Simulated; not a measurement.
**Mg7Te8: nudged elastic band, vacancy jump**

Theory: DFT PBEsol, scalar-relativistic, plane waves, PAW. Settings: plane waves to 420 eV, k-mesh 4×4×4 (Γ-centred), Gaussian smearing 0.05 eV. Spin–orbit coupling is left out, which matters for the heavy elements here. No spin polarisation.

1 inner image(s), climbing default, force tolerance 0.05 eV/Å, at most 60 iterations, fixed cell.

Time: 6.3 min on 4 threads of Arm Neoverse V2 (shared host), peak memory 3 GiB.

Command:
```bash
dft run input.yaml --threads 4 --pin off --max-ram 9216MiB --backend cpu --events-out ev --progress --plain --runs-dir out
```

Input:
```yaml
crystal:
  lattice:
    - [0.0, 5.9058590461, -5.9058590461]
    - [5.9058590461, 5.9058590461, 0.0]
    - [5.9058590461, 0.0, -5.9058590461]
  atoms:
    - { symbol: Mg, position: [0.0, 0.5, 0.0] }
    - { symbol: Mg, position: [0.5, 0.0, 0.0] }
    - { symbol: Mg, position: [0.5, 0.5, 0.0] }
    - { symbol: Mg, position: [0.0, 0.0, 0.5] }
    - { symbol: Mg, position: [0.0, 0.5, 0.5] }
    - { symbol: Mg, position: [0.5, 0.0, 0.5] }
    - { symbol: Mg, position: [0.5, 0.5, 0.5] }
    - { symbol: Te, position: [0.2486808482, 0.7513191518, 0.2486808482] }
    - { symbol: Te, position: [0.25, 0.25, 0.25] }
    - { symbol: Te, position: [0.7513191518, 0.7513191518, 0.2486808482] }
    - { symbol: Te, position: [0.7513191518, 0.2486808482, 0.2486808482] }
    - { symbol: Te, position: [0.2486808482, 0.7513191518, 0.7513191518] }
    - { symbol: Te, position: [0.2486808482, 0.2486808482, 0.7513191518] }
    - { symbol: Te, position: [0.75, 0.75, 0.75] }
    - { symbol: Te, position: [0.7513191518, 0.2486808482, 0.7513191518] }
basis:
  ecutwfc: 420
kpoints:
  mp_grid: { grid: [4, 4, 4] }
hamiltonian:
  xc: pbesol
scf:
  occupations: { method: gaussian, width: 0.05 }
output:
  forces: true
neb:
  images: 1
  f_tol: 0.05
  max_iterations: 60
  order_check: false
  final_atoms:
    - { symbol: Mg, position: [0.0, 0.0, 0.0] }
    - { symbol: Mg, position: [0.5, 0.0, 0.0] }
    - { symbol: Mg, position: [0.5, 0.5, 0.0] }
    - { symbol: Mg, position: [0.0, 0.0, 0.5] }
    - { symbol: Mg, position: [0.0, 0.5, 0.5] }
    - { symbol: Mg, position: [0.5, 0.0, 0.5] }
    - { symbol: Mg, position: [0.5, 0.5, 0.5] }
    - { symbol: Te, position: [0.25, 0.75, 0.25] }
    - { symbol: Te, position: [0.2486808661, 0.2513191339, 0.2486808661] }
    - { symbol: Te, position: [0.7513191339, 0.7486808661, 0.2486808661] }
    - { symbol: Te, position: [0.7513191339, 0.2513191339, 0.2486808661] }
    - { symbol: Te, position: [0.2486808661, 0.7486808661, 0.7513191339] }
    - { symbol: Te, position: [0.2486808661, 0.2513191339, 0.7513191339] }
    - { symbol: Te, position: [0.7513191339, 0.7486808661, 0.7513191339] }
    - { symbol: Te, position: [0.75, 0.25, 0.75] }
```

Output (its end):
```
...
    - [5.9058590461, 0.0, -5.9058590461]
  atoms:
    - { symbol: Mg, position: [-8.460038791665295e-9, 0.2500000030008962, -9.384272897579874e-9] }
    - { symbol: Mg, position: [0.5222323013220911, -0.003944853011183691, -0.01434258778063563] }
    - { symbol: Mg, position: [0.47776770034170507, 0.503944858004757, 0.014342589763368496] }
    - { symbol: Mg, position: [-0.014342589059066269, -0.0039448516892480745, 0.5222322981253534] }
    - { symbol: Mg, position: [0.014342596172242789, 0.5039448554337191, 0.4777677016137608] }
    - { symbol: Mg, position: [0.499999996753067, -0.04066588082264283, 0.5000000111540832] }
    - { symbol: Mg, position: [0.49999999657432537, 0.5406658758154378, 0.4999999949766152] }
    - { symbol: Te, position: [0.2307237675149538, 0.7866292796068599, 0.23072376493462984] }
    - { symbol: Te, position: [0.230723760560842, 0.2519232000198162, 0.23072376060727182] }
    - { symbol: Te, position: [0.7661835755223807, 0.7499999989676492, 0.2338164288332673] }
    - { symbol: Te, position: [0.6895661989447206, 0.24999999543991358, 0.31043380180826374] }
    - { symbol: Te, position: [0.23381642445412232, 0.7499999957249619, 0.7661835754887372] }
    - { symbol: Te, position: [0.3104338064569431, 0.2499999939448625, 0.6895662030552251] }
    - { symbol: Te, position: [0.7692762374323974, 0.7133707202471059, 0.7692762362685663] }
    - { symbol: Te, position: [0.7692762354693133, 0.24807680931709442, 0.7692762305357658] }
```

Self-consistency was reached.

Final band:

| image | s (Å) | ΔE (eV) |
| --- | --- | --- |
| 0 | 0.000 | 0.000 |
| 1 | 2.290 | 0.907 |
| 2 | 4.580 | 0.000 |

Highest image over the start 0.907 eV, over the end 0.907 eV. The order of the saddle wasn't checked, and a path that keeps a symmetry can read too high.

By iteration:

| iteration | largest band force component (eV/Å) | highest image (eV) |
| --- | --- | --- |
| 1 | 7.130 | 5.090 |
| 2 | 3.060 | 2.210 |
| 3 | 1.144 | 1.195 |
| 4 | 0.253 | 0.975 |
| 5 | 0.154 | 0.921 |
| 6 | 0.077 | 0.909 |
| 7 | 0.026 | 0.907 |

Images of the last band (Å, true forces in eV/Å):

```xyz
15
Lattice="0.000 5.906 -5.906 5.906 5.906 0.000 5.906 0.000 -5.906" Properties=species:S:1:pos:R:3:forces:R:3 pbc="T T T" image=0 dE_eV=0.0000
Mg    2.953    2.953    0.000    0.000    0.000    0.000
Mg    0.000    2.953   -2.953    0.000    0.000    0.000
Mg    2.953    5.906   -2.953    0.000    0.000    0.000
Mg    2.953    0.000   -2.953    0.000    0.000    0.000
Mg    5.906    2.953   -2.953    0.000    0.000    0.000
Mg    2.953    2.953   -5.906    0.000    0.000    0.000
Mg    5.906    5.906   -5.906    0.000    0.000    0.000
Te    5.906    5.906   -2.937    0.000    0.000    0.000
Te    2.953    2.953   -2.953    0.000    0.000    0.000
Te    5.906    8.874   -5.906    0.000    0.000    0.000
Te    2.937    5.906   -5.906    0.000    0.000    0.000
Te    8.874    5.906   -5.906    0.000    0.000    0.000
Te    5.906    2.937   -5.906    0.000    0.000    0.000
Te    8.859    8.859   -8.859    0.000    0.000    0.000
Te    5.906    5.906   -8.874    0.000    0.000    0.000
15
Lattice="0.000 5.906 -5.906 5.906 5.906 0.000 5.906 0.000 -5.906" Properties=species:S:1:pos:R:3:forces:R:3 pbc="T T T" image=1 dE_eV=0.9067
Mg    1.476    1.476    0.000    0.000    0.000    0.000
Mg   -0.108    3.061   -3.000    0.002   -0.002    0.001
Mg    3.061    5.798   -2.906   -0.002    0.002   -0.001
Mg    3.061   -0.108   -3.000   -0.002    0.002    0.001
Mg    5.798    3.061   -2.906    0.002   -0.002   -0.001
Mg    2.713    2.713   -5.906   -0.007   -0.007    0.000
Mg    6.146    6.146   -5.906    0.007    0.007    0.000
Te    6.008    6.008   -2.725    0.007    0.007    0.015
Te    2.850    2.850   -2.725   -0.007   -0.007    0.015
Te    5.810    8.954   -5.906    0.016   -0.016    0.000
Te    3.310    5.549   -5.906   -0.026    0.026    0.000
Te    8.954    5.810   -5.906   -0.016    0.016    0.000
Te    5.549    3.310   -5.906    0.026   -0.026    0.000
Te    8.756    8.756   -9.086   -0.007   -0.007   -0.015
Te    6.008    6.008   -9.086    0.007    0.007   -0.015
15
Lattice="0.000 5.906 -5.906 5.906 5.906 0.000 5.906 0.000 -5.906" Properties=species:S:1:pos:R:3:forces:R:3 pbc="T T T" image=2 dE_eV=0.0000
Mg    0.000    0.000    0.000    0.000    0.000    0.000
Mg    0.000    2.953   -2.953    0.000    0.000    0.000
Mg    2.953    5.906   -2.953    0.000    0.000    0.000
Mg    2.953    0.000   -2.953    0.000    0.000    0.000
Mg    5.906    2.953   -2.953    0.000    0.000    0.000
Mg    2.953    2.953   -5.906    0.000    0.000    0.000
Mg    5.906    5.906   -5.906    0.000    0.000    0.000
Te    5.906    5.906   -2.953    0.000    0.000    0.000
Te    2.953    2.953   -2.937    0.000    0.000    0.000
Te    5.890    8.859   -5.906    0.000    0.000    0.000
Te    2.953    5.921   -5.906    0.000    0.000    0.000
Te    8.859    5.890   -5.906    0.000    0.000    0.000
Te    5.921    2.953   -5.906    0.000    0.000    0.000
Te    8.859    8.859   -8.874    0.000    0.000    0.000
Te    5.906    5.906   -8.859    0.000    0.000    0.000
```